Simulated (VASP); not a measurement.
NbRh:

```xyz
2
Lattice="2.8420 0.0000 0.0000 0.0000 2.8420 0.0000 0.0000 0.0000 3.8090" Properties=species:S:1:pos:R:3 pbc="T T T"
Rh    1.4210    1.4210    1.9045
Nb    0.0000    0.0000    0.0000
```

| Property | Result |
| --- | --- |
| Program | VASP 6.6.1 |
| Task | relaxation of cell and atoms |
| Functional | RPBE |
| Potentials or basis | VASP PAW PBE potentials, release 64 (Rh_pv, Nb_sv) |
| Cutoff | 600 eV |
| k mesh | 9 × 9 × 7 |
| Occupations | fermi-dirac, width 0.05 eV |
| Spin | no spin polarisation |

At the start: pressure 10.7 GPa; volume 15.38 Å³/atom.

Task: How do energy, volume and symmetry change on relaxing?

Result: Over 6 steps the energy falls by 24.4 meV/atom and the volume is 16.10 Å³/atom (+4.6 %); space group P4/mmm (No. 123, to 0.05 Å).

Step by step:
```
step  energy change (eV)  largest force (eV/Å)  pressure (GPa)  volume (Å³)
   1              0.0000                0.0000           10.69        30.77
   2              0.1431                0.0000          -16.60        35.56
   3             -0.0479                0.0000           -0.46        32.28
   4             -0.0480                0.0000           -0.12        32.23
   5             -0.0488                0.0000           -0.02        32.20
   6             -0.0488                0.0000           -0.01        32.19
```

Final structure:
```
CELL_PARAMETERS angstrom
2.87267 0.00000 0.00000
0.00000 2.87267 0.00000
0.00000 0.00000 3.90117
ATOMIC_POSITIONS crystal
Rh 0.50000 0.50000 0.50000
Nb 0.00000 0.00000 0.00000
```

Caveat: the PAW data sets were made with another functional, which shifts forces and pressure a little.

Run time: the RPBE cell relaxation behind this (2 atoms in its input) took 59 s (wall time) on one MPI rank of Intel Xeon 6975P-C (Granite Rapids). Launch command: `mpirun -np 1 vasp_std > vasp.out`. The host was shared, so the time is rough.
